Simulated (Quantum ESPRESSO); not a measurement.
## SiC (Moissanite 3C): from the cell to the phonon bands

Wanted: phonon bands, density of states and zone-centre response of SiC (Moissanite 3C).

Calculated with Quantum ESPRESSO 7.5; DFT LDA, scalar-relativistic, plane waves, PseudoDojo norm-conserving pseudopotentials.

The experiments to compare with:

“On melting of silicon carbide under pressure” (2012, arxiv:1210.3244) quotes from earlier work for SiC, 3C polytype (zincblende) (single crystals from silicon oxide and carbon black reaction at 2800 K, annealed in air): lattice constant a (a of cubic 3C-SiC starting crystals) 4.357 Å [Starting-material characterisation; no method, uncertainty or temperature given].

For SiC, 3C (beta, cubic zinc blende) (literature average; scatter up to 0.2), “Infrared properties of SiC particles” (1999, arxiv:astro-ph/9903031) quotes earlier work: ε∞ (high-frequency dielectric constant) 6.49 [average of published experimental values; polytype label garbled in the row, 3C inferred …].

“Insight into the structural, elastic and electronic properties of a new orthorhombic 6O-SiC polytype” (2020, pmc:7200658) reports for SiC, cubic 3C zincblende, by micro-Raman, 532 nm (natural grain in siliceous breccia, 300 K): Raman mode (TO) 796 cm⁻¹ [natural crystal in rock pores].

For SiC, 3C (zinc blende) (high-purity CVD 3C-SiC wafer, 292 K), “Optical properties of silicon carbide for astrophysical applications I. New laboratory infrared reflectance spectra and optical constants” (2008, arxiv:0803.1210) gives, by FTIR reflectance, classical dispersion analysis: infrared mode (TO at Gamma) about 797.5 cm⁻¹ [TO position from reflectance band and dispersion fit; imperfect surface polish].

This is a report of a sequence of runs, with most program output left out.

## (1) The starting structure

The structure is cubic, space group F-43m (No. 216). The conventional cell has a = 4.358 Å, b = 4.358 Å, c = 4.358 Å, α = 90.00°, β = 90.00°, γ = 90.00°. Nearest to Si lie 4 C at 1.89 Å. C has 4 Si at 1.89 Å nearest. Farther neighbours are not listed.

As a file:

```cif
data_structure
_symmetry_space_group_name_H-M 'P 1'
_symmetry_Int_Tables_number 1
_cell_length_a 3.0816
_cell_length_b 3.0816
_cell_length_c 3.0816
_cell_angle_alpha 60.000
_cell_angle_beta 60.000
_cell_angle_gamma 60.000
_cell_volume 20.69
loop_
_atom_site_label
_atom_site_type_symbol
_atom_site_fract_x
_atom_site_fract_y
_atom_site_fract_z
_atom_site_occupancy
Si1 Si 0.00000 0.00000 0.00000 1
C2 C 0.25000 0.25000 0.25000 1
```

## (2) A probe with smearing

A cheap run with smearing and empty bands tells whether the crystal has a gap, which decides between fixed occupations and smearing later on.

The input, probe.in:

```
&CONTROL
  calculation = 'scf'
  prefix      = 'x'
  outdir      = './tmp'
  pseudo_dir  = './pseudo'
  tprnfor     = .true.
  tstress     = .true.
  verbosity   = 'high'
/
&SYSTEM
  ibrav       = 2
  celldm(1)   = 8.23542645
  nat         = 2
  ntyp        = 2
  ecutwfc     = 90.0
  occupations = 'smearing'
  smearing    = 'gaussian'
  degauss     = 0.01
/
&ELECTRONS
  conv_thr         = 1.0d-07
  mixing_beta      = 0.7
  electron_maxstep = 100
/
ATOMIC_SPECIES
 Si     28.0850  Si.upf
 C      12.0110  C.upf
ATOMIC_POSITIONS crystal
 Si     0.000000000   0.000000000   0.000000000
 C      0.250000000   0.250000000   0.250000000
K_POINTS automatic
 8 8 8 0 0 0
```

Command:

```sh
$ OMP_NUM_THREADS=1 mpirun -n 4 pw.x -nk 4 -in probe.in > probe.out
```

Run time: 2.9 s. Hardware: 4 MPI ranks of Arm Neoverse V1, shared host.

Numbers from this step:

```
volume per atom   : 10.35 Å³
pressure          : -4.887 GPa
gap on the k-mesh : 1.328 eV
```

A gap of 1.3 eV opens on this mesh, so the crystal is taken as an insulator; the start stands at -4.9 GPa.

## (3) Relaxing the cell and atoms

The relaxation runs at a cutoff a fifth above that of the response, since stress converges more slowly with the basis than frequencies do. Forces and stress are brought to rest with tight thresholds.

The input, relax.in:

```
&CONTROL
  calculation   = 'vc-relax'
  prefix        = 'x'
  outdir        = './tmp'
  pseudo_dir    = './pseudo'
  tprnfor       = .true.
  tstress       = .true.
  forc_conv_thr = 2.0d-05
  etot_conv_thr = 1.0d-07
  nstep         = 40
/
&SYSTEM
  ibrav       = 2
  celldm(1)   = 8.23542645
  nat         = 2
  ntyp        = 2
  ecutwfc     = 108
  occupations = 'fixed'
  nbnd        = 6
/
&ELECTRONS
  conv_thr         = 1.0d-11
  mixing_beta      = 0.7
  electron_maxstep = 100
/
&IONS
/
&CELL
  press_conv_thr = 0.2
/
ATOMIC_SPECIES
 Si     28.0850  Si.upf
 C      12.0110  C.upf
ATOMIC_POSITIONS crystal
 Si     0.000000000   0.000000000   0.000000000
 C      0.250000000   0.250000000   0.250000000
K_POINTS automatic
 10 10 10 0 0 0
```

Command:

```sh
$ OMP_NUM_THREADS=1 mpirun -n 4 pw.x -nk 4 -in relax.in > relax.out
```

Elapsed: 25 s, on 4 MPI ranks.

Relaxation path:

| step | energy less that of the first step (eV) | largest force (eV/Å) | pressure (GPa) | volume (Å³) |
| --- | --- | --- | --- | --- |
| 1 | 0.0000 | 0.0000 | -4.90 | 20.69 |
| 2 | -0.0070 | 0.0000 | 0.61 | 20.18 |
| 3 | -0.0071 | 0.0000 | -0.02 | 20.23 |
| 4 | -0.0071 | 0.0000 | 0.00 | 20.23 |
| 5 | -0.0071 | 0.0000 | 0.00 | 20.23 |

| conventional cell, symmetrised | before | after | change |
| --- | --- | --- | --- |
| a (Å) | 4.358 | 4.326 | -0.7 % |
| b (Å) | 4.358 | 4.326 | -0.7 % |
| c (Å) | 4.358 | 4.326 | -0.7 % |
| volume (Å³/atom) | 10.35 | 10.12 | -2.2 % |

The relaxed structure:

```
CELL_PARAMETERS angstrom
-2.16277 0.00000 2.16277
0.00000 2.16277 2.16277
-2.16277 2.16277 0.00000
ATOMIC_POSITIONS crystal
Si 0.00000 0.00000 0.00000
C 0.25000 0.25000 0.25000
```

The last row of the table of steps is pw.x's closing run on a basis chosen anew for the final cell, so its energy can jump.

Read from the output:

```yaml
volume_per_atom: 10.12 Å³
pressure: 0.004 GPa
gap_on_the_k_mesh: 1.311 eV
```

The volume changes by -2.2 % from the cell with which this run began.

## (4) Self-consistent run for the response

Perturbation theory inherits every error of the wavefunctions, so the threshold is set near the limit of the arithmetic. With a gap, occupations are fixed, which also allows the response to an electric field.

The input, scf.in:

```
&CONTROL
  calculation = 'scf'
  prefix      = 'x'
  outdir      = './tmp'
  pseudo_dir  = './pseudo'
  tprnfor     = .true.
  tstress     = .true.
/
&SYSTEM
  ibrav       = 2
  celldm(1)   = 8.17407277
  nat         = 2
  ntyp        = 2
  ecutwfc     = 90.0
  occupations = 'fixed'
  nbnd        = 6
/
&ELECTRONS
  conv_thr         = 1.0d-12
  mixing_beta      = 0.7
  electron_maxstep = 100
/
ATOMIC_SPECIES
 Si     28.0850  Si.upf
 C      12.0110  C.upf
ATOMIC_POSITIONS crystal
 Si     0.000000000   0.000000000   0.000000000
 C      0.250000000   0.250000000   0.250000000
K_POINTS automatic
 12 12 12 0 0 0
```

Command:

```sh
$ OMP_NUM_THREADS=1 mpirun -n 4 pw.x -nk 4 -in scf.in > scf.out
```

Elapsed: 9.4 s, on 4 MPI ranks.

This step gave:

```yaml
pressure: 0.006000 GPa
```

The cell stands at 0.0060 GPa, close enough for phonons.

## (5) Phonons on a q mesh

Linear response treats each wavevector in the unit cell, with no supercell; the 4×4×4 mesh fixes the range of the force constants to be had.

The input, ph.in:

```
phonons
&INPUTPH
  prefix = 'x'
  outdir = './tmp'
  fildyn = 'x.dyn'
  tr2_ph = 1.0d-18
  epsil  = .true.
  ldisp  = .true.
  nq1    = 4
  nq2    = 4
  nq3    = 4
/
```

Command:

```sh
$ OMP_NUM_THREADS=1 mpirun -n 4 ph.x -nk 4 -in ph.in > ph.out
```

The job ended after 46 min (4 MPI ranks; 3.1 h of CPU time).

This step gave:

* miss of the charge sum rule: 0.001520 e
* largest acoustic frequency at the zone centre before the sum rule: -0.97 cm⁻¹
* highest optical zone-centre mode (no LO-TO term): 798.1 cm⁻¹
* lowest optical zone-centre mode: 798.1 cm⁻¹
* mean high-frequency dielectric constant: 6.879
* largest Born charge in size (third of the trace): 2.724 e
* lowest mode on the q mesh (acoustic ones at the zone centre apart): 196.9 cm⁻¹

Frequencies (cm⁻¹) at each irreducible wavevector; negative means imaginary. Frequencies by wavevector:

| q (fractions) | star | mode 1 | mode 2 | mode 3 | mode 4 | mode 5 | mode 6 |
| --- | --- | --- | --- | --- | --- | --- | --- |
| 0 0 0 | 1 | -0.97 | -0.97 | -0.97 | 798.1 | 798.1 | 798.1 |
| 0 0 0.25 | 8 | 196.9 | 196.9 | 406.5 | 784.6 | 784.6 | 926.4 |
| 0 0 -0.5 | 4 | 260.6 | 260.6 | 615.6 | 772.9 | 772.9 | 841.8 |
| 0 0.25 0.25 | 6 | 276.5 | 276.5 | 402 | 783.4 | 783.4 | 929.5 |
| 0 0.25 -0.5 | 24 | 328.7 | 405.7 | 544.3 | 769.5 | 777.4 | 864.2 |
| 0 0.25 -0.25 | 12 | 288.8 | 399.5 | 489.2 | 765.8 | 788.7 | 882 |
| 0 -0.5 -0.5 | 3 | 366.4 | 366.4 | 634.6 | 768.8 | 768.8 | 830.6 |
| 0.25 -0.5 -0.25 | 6 | 402.8 | 464.1 | 537.8 | 744.2 | 780.3 | 861.1 |

Born charge (rows field, columns displacement), before the sum rule (e), principal values of the symmetric part by kind of site:

| atom | atoms with these values | low | middle | high | mean |
| --- | --- | --- | --- | --- | --- |
| Si1 | 1 | 2.72 | 2.72 | 2.72 | 2.72 |
| C2 | 1 | -2.72 | -2.72 | -2.72 | -2.72 |

In full for C2:

```
-2.72  0.00  0.00
 0.00 -2.72  0.00
 0.00  0.00 -2.72
```

High-frequency dielectric tensor:

```
6.88 0.00 0.00
0.00 6.88 0.00
0.00 0.00 6.88
```

The acoustic modes at Γ come out as far as 1.0 cm⁻¹ from zero, where they should vanish, a small numerical error; the Born charges miss their sum rule by 0.0015 e, which is good.

## (6) Force constants in real space

The dynamical matrices of the mesh are Fourier-transformed to force constants in real space, after the long-range dipole part is taken out.

The input, q2r.in:

```
&INPUT
  fildyn = 'x.dyn'
  zasr   = 'crystal'
  flfrc  = 'x.fc'
/
```

Command:

```sh
$ q2r.x < q2r.in > q2r.out
```

Elapsed: 0.47 s, on 1 thread.

## (7) Dispersion

From the force constants any wavevector is cheap; points of the mesh come back as solved, but for the sum rule and, in polar crystals, the LO-TO term at Γ; the rest is interpolation.

The input, matdyn.in:

```
&INPUT
  asr              = 'crystal'
  flfrc            = 'x.fc'
  flfrq            = 'x.freq'
  flvec            = 'x.modes'
  q_in_band_form   = .true.
  q_in_cryst_coord = .true.
/
8
  0.0000000   0.0000000   0.0000000  12  ! GAMMA
 -0.0000000   0.5000000   0.5000000  12  ! X
 -0.0000000   0.6250000   0.3750000   1  ! U
 -0.3750000   0.3750000   0.0000000  12  ! K
  0.0000000   0.0000000   0.0000000  12  ! GAMMA
 -0.0000000   0.5000000   0.0000000  12  ! L
 -0.2500000   0.5000000   0.2500000  12  ! W
 -0.0000000   0.5000000   0.5000000   1  ! X
```

Command:

```sh
$ matdyn.x -in matdyn.in > matdyn.out
```

It took 0.48 s on 1 thread.

Numbers from this step:

- lowest frequency on the path: 0 cm⁻¹

Matdyn.x, sum rule crystal. Phonon branches along the path, in cm⁻¹:

| point | branch 1 | branch 2 | branch 3 | branch 4 | branch 5 | branch 6 |
| --- | --- | --- | --- | --- | --- | --- |
| Γ | 0 | 0 | 0 | 798 | 798 | 974 |
| halfway | 276 | 276 | 402 | 783 | 783 | 930 |
| X | 366 | 366 | 635 | 769 | 769 | 831 |
| halfway | 364 | 396 | 615 | 764 | 767 | 842 |
| U | 353 | 447 | 569 | 760 | 764 | 862 |
| jump to K | 353 | 447 | 569 | 760 | 764 | 862 |
| halfway | 230 | 323 | 420 | 776 | 796 | 906 |
| Γ | 0 | 0 | 0 | 798 | 798 | 974 |
| halfway | 197 | 197 | 406 | 785 | 785 | 926 |
| L | 260 | 260 | 616 | 773 | 773 | 842 |
| halfway | 328 | 391 | 562 | 767 | 772 | 862 |
| W | 403 | 464 | 538 | 744 | 780 | 861 |
| halfway | 384 | 405 | 598 | 754 | 774 | 848 |
| X | 366 | 366 | 635 | 769 | 769 | 831 |

All branches are real along the path.

## (8) Sums over the zone

Sums over the zone need many more wavevectors than were solved, so the interpolation is sampled on a dense mesh.

The input, matdyn.in:

```
&INPUT
  asr    = 'crystal'
  flfrc  = 'x.fc'
  dos    = .true.
  fldos  = 'x.dos'
  nk1    = 18
  nk2    = 18
  nk3    = 18
  deltaE = 1.0
/
```

Command:

```sh
$ matdyn.x -in matdyn.in > matdyn.out
```

Elapsed: 13 s, on 1 thread.

Read from the output:

```yaml
share_of_modes_beyond_3i_cm_minus1_on_the_dense_interpolated_mesh: 0
zero_point_energy_per_atom: 111.4 meV
heat_capacity_at_300_k: 13.41 J/(mol atoms K)
vibrational_entropy_at_300_k: 8.401 J/(mol atoms K)
```

The phonon density of states has structure finer than the step of the table below, so its rows give means over 25 cm⁻¹, whole bins alone (the curve runs from 0 to 972 cm⁻¹). Peaks (cm⁻¹: height): total 366.0: 0.0146, 774.0: 0.105, 864.0: 0.0384; C 774.0: 0.0868, 864.0: 0.0351; Si 366.0: 0.0122, 540.0: 0.0122, 774.0: 0.0187, 864.0: 0.00335.

Tetrahedra. Phonon density of states against wavenumber; means over each step; values in 1/cm⁻¹/cell:

| wavenumber (cm⁻¹) | total | C | Si |
| --- | --- | --- | --- |
| 25 | 1.1e-5 | 1.8e-6 | 8.4e-6 |
| 50 | 6.7e-5 | 2.0e-5 | 4.8e-5 |
| 75 | 2.0e-4 | 5.8e-5 | 1.4e-4 |
| 100 | 4.2e-4 | 1.2e-4 | 2.9e-4 |
| 125 | 6.6e-4 | 1.9e-4 | 4.7e-4 |
| 150 | 0.00104 | 2.9e-4 | 7.5e-4 |
| 175 | 0.00151 | 4.2e-4 | 0.00109 |
| 200 | 0.00219 | 5.9e-4 | 0.00160 |
| 225 | 0.00322 | 8.4e-4 | 0.00238 |
| 250 | 0.00522 | 0.00131 | 0.00391 |
| 275 | 0.00831 | 0.00199 | 0.00632 |
| 300 | 0.00937 | 0.00210 | 0.00728 |
| 325 | 0.0106 | 0.00216 | 0.00840 |
| 350 | 0.0126 | 0.00230 | 0.0103 |
| 375 | 0.0117 | 0.00190 | 0.00979 |
| 400 | 0.00773 | 0.00119 | 0.00654 |
| 425 | 0.00716 | 0.00103 | 0.00613 |
| 450 | 0.00617 | 8.6e-4 | 0.00531 |
| 475 | 0.00250 | 4.9e-4 | 0.00201 |
| 500 | 0.00354 | 5.9e-4 | 0.00295 |
| 525 | 0.00667 | 7.1e-4 | 0.00596 |
| 550 | 0.0111 | 6.7e-4 | 0.0104 |
| 575 | 0.00522 | 2.7e-4 | 0.00496 |
| 600 | 0.00236 | 8.3e-5 | 0.00228 |
| 625 | 4.3e-4 | 1.0e-5 | 4.2e-4 |
| 650 | 0 | 0 | 0 |
| 675 | 0 | 0 | 0 |
| 700 | 0 | 0 | 0 |
| 725 | 0 | 0 | 0 |
| 750 | 0.00724 | 0.00659 | 6.5e-4 |
| 775 | 0.0613 | 0.0499 | 0.0114 |
| 800 | 0.0114 | 0.00860 | 0.00280 |
| 825 | 1.4e-4 | 1.3e-4 | 5.4e-6 |
| 850 | 0.00988 | 0.00916 | 7.2e-4 |
| 875 | 0.0185 | 0.0165 | 0.00203 |
| 900 | 0.00556 | 0.00447 | 0.00109 |
| 925 | 0.00346 | 0.00262 | 8.5e-4 |
| 950 | 0.00205 | 0.00148 | 5.7e-4 |

Harmonic thermodynamic functions per atom, summed over the density of states scaled to three modes an atom; melting is ignored. Thermodynamic functions:

| T (K) | F_vib (meV/atom) | S (J/mol-atom/K) | C_V (J/mol-atom/K) |
| --- | --- | --- | --- |
| 0 | 111.4 | 0 | 0 |
| 50 | 111.3 | 0.066 | 0.242 |
| 100 | 111.2 | 0.723 | 2.183 |
| 200 | 108.9 | 4.046 | 8.168 |
| 300 | 102.5 | 8.401 | 13.41 |
| 400 | 91.46 | 12.79 | 16.98 |
| 500 | 76.07 | 16.84 | 19.26 |
| 600 | 56.69 | 20.49 | 20.74 |
| 700 | 33.73 | 23.77 | 21.73 |
| 800 | 7.54 | 26.72 | 22.42 |
| 900 | -21.55 | 29.39 | 22.91 |
| 1000 | -53.29 | 31.82 | 23.27 |

At 300 K the heat capacity has reached 54 % of the Dulong-Petit value.

## (9) Zone-centre analysis

A rigid shift of the crystal must cost nothing, but grids and finite bases break this; the acoustic sum rule is imposed before the matrix is diagonalised again. With Born charges the intensities follow, and the static dielectric tensor.

The input, dynmat.in:

```
&INPUT
  fildyn = 'x.dyn1'
  asr    = 'simple'
  fileig = 'dynmat.eig'
  lperm  = .true.
/
```

Command:

```sh
$ dynmat.x -in dynmat.in > dynmat.out
```

Run time: 0.46 s. Hardware: 1 thread.

Numbers from this step:

- mean static dielectric constant: 10.24

Unit eigenvectors of the mass-weighted matrix after the sum rule; no LO-TO term. The modes at Γ (shares of kinetic energy by element, %):

| mode | frequency (cm⁻¹) | symmetry | Si % | C % |
| --- | --- | --- | --- | --- |
| 1 | 0.0 | acoustic | 70 | 30 |
| 2 | 0.0 | acoustic | 70 | 30 |
| 3 | 0.0 | acoustic | 70 | 30 |
| 4 | 798.1 | T2 | 30 | 70 |
| 5 | 798.1 | T2 | 30 | 70 |
| 6 | 798.1 | T2 | 30 | 70 |

Displacements in mode 5 (798.1 cm⁻¹), the largest set to 1:
```
Si1  0.00  0.00 -0.43
C2   0.00  0.00  1.00
```

Degenerate modes summed, no LO-TO term. Infrared lines, with heights relative to the strongest:

| position (cm⁻¹) | lines merged | label | IR intensity, relative |
| --- | --- | --- | --- |
| 798 | 3 | T2 | 100 |

Static dielectric tensor (ions relaxed, fixed cell):

```
10.24  0.00  0.00
 0.00 10.24  0.00
 0.00  0.00 10.24
```

The rule moves no optical mode by more than 0.1 cm⁻¹.

## (10) Sum rules set otherwise: a sum rule for molecules or wires on a crystal

This rule also removes rotations, which suits wires and not a crystal; it is tried to see the harm.

The input, dynmat.in:

```
&INPUT
  fildyn = 'x.dyn1'
  asr    = 'one-dim'
  fileig = 'dynmat.eig'
  lperm  = .true.
/
```

Command:

```sh
$ dynmat.x -in dynmat.in > dynmat.out
```

Elapsed: 0.45 s, on 1 thread.

The program raised no error, yet the settings are not those of a careful run.

The fault: a sum rule for molecules or wires on a crystal; 1 optical mode is projected out to zero frequency, as if it were a rotation, and the static dielectric tensor is spoilt.

For a crystal the rule has to be 'simple' or 'crystal'.

Zone-centre frequencies as printed; negative means imaginary. Modes:

| mode | frequency (cm⁻¹) |
| --- | --- |
| 1 | 0 |
| 2 | 0 |
| 3 | 0 |
| 4 | 0 |
| 5 | 798.1 |
| 6 | 798.1 |

## (11) Sum rules set otherwise (asr no)

Without the rule the raw error of the acoustic modes shows.

The input, dynmat.in:

```
&INPUT
  fildyn = 'x.dyn1'
  asr    = 'no'
  fileig = 'dynmat.eig'
  lperm  = .true.
/
```

Command:

```sh
$ dynmat.x -in dynmat.in > dynmat.out
```

It took 0.45 s on 1 thread.

Zone-centre frequencies as printed; negative means imaginary. Modes:

| mode | frequency (cm⁻¹) |
| --- | --- |
| 1 | -0.97 |
| 2 | -0.97 |
| 3 | -0.97 |
| 4 | 798.1 |
| 5 | 798.1 |
| 6 | 798.1 |

Against the first rule no mode moves by more than 1.0 cm⁻¹.

## (12) Modes along a direction of q (1 0 0)

A longitudinal polar mode sets up a macroscopic field that stiffens it; the term hangs on the direction from which q goes to zero.

The input, dynmat.in:

```
&INPUT
  fildyn = 'x.dyn1'
  asr    = 'simple'
  fileig = 'dynmat.eig'
  q(1)   = 1.0
  q(2)   = 0.0
  q(3)   = 0.0
/
```

Command:

```sh
$ dynmat.x -in dynmat.in > dynmat.out
```

The job ended after 0.45 s (1 thread).

Numbers from this step:

```yaml
highest_mode_moved_by_the_lo_to_term: 973.9 cm⁻¹
```

Zone-centre frequencies as printed; negative means imaginary. Modes:

| mode | frequency (cm⁻¹) |
| --- | --- |
| 1 | 0 |
| 2 | 0 |
| 3 | 0 |
| 4 | 798.1 |
| 5 | 798.1 |
| 6 | 973.9 |

The field moves one mode, from 798 to 974 cm⁻¹; the others stay.

[end of part 1 of 2]

[Host names and launcher messages were left out of these logs when they were recorded.]

[Logs are printed without paths, hosts, clocks, repeated set-up lines and the standing remarks that a program may print on its own settings, such as how far it seeks lower states.]

[Hosts, paths, dates, database ids (printed as entryN), source tags and the programs' standing remarks are cut or masked in the printed files.]
